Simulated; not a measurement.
# MnAu: equation of state

An exercise on one series of results from a longer session: the logs are not shown, and one member is left open.

Computed with an electronic-structure code (DFT PBE, scalar-relativistic, unless a step's input says otherwise).

1 further run of the same task is left out (it didn't finish).

### The starting structure

It takes space group P4/mmm (No. 123, tetragonal). The conventional cell has a = 3.189 Å, b = 3.189 Å, c = 3.310 Å, α = 90.00°, β = 90.00°, γ = 90.00°. Mn (site symmetry 4/mmm) has 8 Au at 2.80 Å and 6 Mn at 3.19 to 3.31 Å as nearest neighbours. Au (site symmetry 4/mmm) has 8 Mn at 2.80 Å and 6 Au at 3.19 to 3.31 Å as nearest neighbours.

As a file:

```cif
data_structure
_symmetry_space_group_name_H-M 'P4/mmm'
_symmetry_Int_Tables_number 123
_cell_length_a 3.1887
_cell_length_b 3.1887
_cell_length_c 3.3099
_cell_angle_alpha 90.000
_cell_angle_beta 90.000
_cell_angle_gamma 90.000
_cell_volume 33.65
loop_
_atom_site_label
_atom_site_type_symbol
_atom_site_symmetry_multiplicity
_atom_site_Wyckoff_symbol
_atom_site_fract_x
_atom_site_fract_y
_atom_site_fract_z
_atom_site_occupancy
Mn1 Mn 1 d 0.50000 0.50000 0.50000 1
Au1 Au 1 a 0.00000 0.00000 0.00000 1
```

The file gives the conventional cell by its symmetry; the runs use the cell typed in the input.

Structure from a Materials Project entry, not relaxed further.

Atoms are numbered in the order of the input: Mn1, Au2.

Set-up of the first run:

Input file input.yaml:

```yaml
crystal:
  lattice:
    - [3.1241844516, 0.0, 0.0]
    - [0.0, 3.1241844516, 0.0]
    - [0.0, 0.0, 3.2428705898]
  atoms:
    - { symbol: Mn, position: [0.5, 0.5, 0.5], spin: 4.0 }
    - { symbol: Au, position: [0.0, 0.0, 0.0] }
magnetization:
  spin_polarized: true
kpoints:
  mp_grid: { grid: [10, 10, 10] }
scf:
  occupations: { method: fermi_dirac, width: 0.03 }
hamiltonian:
  xc: pbe
  pseudopotentials: { kind: all_electron, lapw: { basis_error: 0.00025 } }
output:
  forces: true
  stress: true
  eigenvalues: true
```

Run with:

```bash
$ dft run input.yaml --threads 1 --pin off --max-ram 3072MiB --backend cpu --events-out ev --progress --plain --runs-dir out
```

Among the steps run: Volume × 0.9405, LAPW; Volume × 0.9405, PAW; Volume × 0.9405, crystal datasets; Volume × 0.97, LAPW; Volume × 0.97, PAW; Volume × 1.03, LAPW; Volume × 1.03, PAW; Volume × 1.06, LAPW; Volume × 1.06, PAW; Volume × 1.06, crystal datasets.

One table of the session follows, with a row left open; its other results are not shown here.

It belongs to the step «The equation of state». 

| method | volume (Å³/atom) | moment Mn1 (μB) | moment Au2 (μB) |
| --- | --- | --- | --- |
| LAPW | 15.826 | 3.90 | 0.08 |
| LAPW | 16.322 | 3.99 | 0.08 |
| LAPW | 16.827 | ? | ? |
| LAPW | 17.332 | 4.10 | 0.08 |
| LAPW | 17.837 | 4.13 | 0.06 |
| PAW | 15.826 | 3.84 | 0.10 |
| PAW | 16.322 | 3.93 | 0.10 |
| PAW | 16.827 | 4.00 | 0.10 |
| PAW | 17.332 | 4.04 | 0.09 |
| PAW | 17.837 | 4.07 | 0.08 |
| crystal datasets | 15.826 | 3.84 | 0.10 |
| crystal datasets | 16.827 | 4.00 | 0.10 |
| crystal datasets | 17.837 | 4.08 | 0.08 |

Q: Estimate the row for LAPW, 16.827 from the others.

**Answer.** moment Mn1 (μB): 4.06; moment Au2 (μB): 0.08. In the column «moment Mn1 (μB)» it lies between PAW, 17.332 (4.04) and PAW, 17.837 (4.07).

Caveats from the session: Warnings in the runs' records: gradients without spin orbit, crystal datasets made.

Timing: 13 timed runs behind this (inputs of 2 atoms) needed 15 s to 2.2 min of wall time each (median 54 s), on one thread of Arm Neoverse V2. The hosts were shared, and the program was a development build.
